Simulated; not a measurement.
Clean, relaxed (100) surface of Rh, space group Fm-3m (No. 225) (top face towards +c; atoms held fixed, by place in the list: 1, 2, 3, 4, 5, 6, 7, 8):

```xyz
16
Lattice="5.3648 0.0000 0.0000 0.0000 5.3648 0.0000 0.0000 0.0000 22.6902" Properties=species:S:1:pos:R:3 pbc="T T T"
Rh    1.3412    1.3412    8.5000
Rh    1.3412    4.0236    8.5000
Rh    4.0236    1.3412    8.5000
Rh    4.0236    4.0236    8.5000
Rh    2.6824    2.6824   10.3967
Rh    2.6824    0.0000   10.3967
Rh    0.0000    2.6824   10.3967
Rh    0.0000    0.0000   10.3967
Rh    4.0236    4.0236   12.3032
Rh    4.0236    1.3412   12.3032
Rh    1.3412    4.0236   12.3032
Rh    1.3412    1.3412   12.3032
Rh    0.0000    0.0000   14.1548
Rh    0.0000    2.6824   14.1548
Rh    2.6824    0.0000   14.1548
Rh    2.6824    2.6824   14.1548
```

These are results of an electronic-structure code, DFT PBE+D3(BJ), scalar-relativistic, plane waves, PAW, not measurements. Plane waves to 420 eV, a k mesh through Γ of 6×6×1 on the computed 16-atom cell and Gaussian smearing (0.10 eV); no spin polarisation. A dipole correction removes the field between periodic images along c.

The adsorption energy is E(slab + adsorbate) − E(slab) − E(free adsorbate, spin-polarised where open-shell). With the adsorbate the cell is lengthened along c to keep the vacuum.

Question: H₂S is put at the top (Rh) at (0.00, 0.00) site, one adsorbate per 28.8 Å². What structure does it relax to?

Answer: E_ads = -4.23 eV. Contacts: H–Rh 1.93 Å, H–Rh 1.93 Å, H–Rh 1.94 Å, H–Rh 1.94 Å.

```
Rh S H
1.0
     5.36480    0.00000    0.00000
     0.00000    5.36480    0.00000
     0.00000    0.00000   25.14022
Rh S H
16 1 2
Direct
  0.25000 0.25000 0.33810
  0.25000 0.75000 0.33810
  0.75000 0.25000 0.33810
  0.75000 0.75000 0.33810
  0.50000 0.50000 0.41355
  0.50000 0.00000 0.41355
  0.00000 0.50000 0.41355
  0.00000 0.00000 0.41355
  0.75000 0.74982 0.48805
  0.75001 0.24983 0.48796
  0.25000 0.74979 0.48774
  0.25000 0.24981 0.48889
  0.00253 0.99933 0.56588
  0.00252 0.49992 0.56593
  0.49745 0.99934 0.56588
  0.49745 0.49991 0.56593
  0.75001 0.24941 0.61813
  0.74994 0.74886 0.57960
  0.25038 0.74906 0.58830
```

Each end is the local minimum or symmetric point that its start leads to. The slab is only 5.7 Å thick, so the energies aren't converged with thickness.

Wall-clock times, where recorded: PBE+D3(BJ) cell relaxation, 2.8 s on 4 threads; PBE+D3(BJ) relaxation (4 runs, 3 to 19 atoms), 29 s to 55 min each on 1 to 4 threads. They ran on various Arm Neoverse and Intel Xeon processors (where recorded). Launch command of the longest: `dft run input.yaml --threads 4 --pin off --max-ram 10240MiB --backend cpu --events-out ev --progress --plain --runs-dir out`. This isn't a like-for-like benchmark. Some hosts were shared, and the program was a development build.
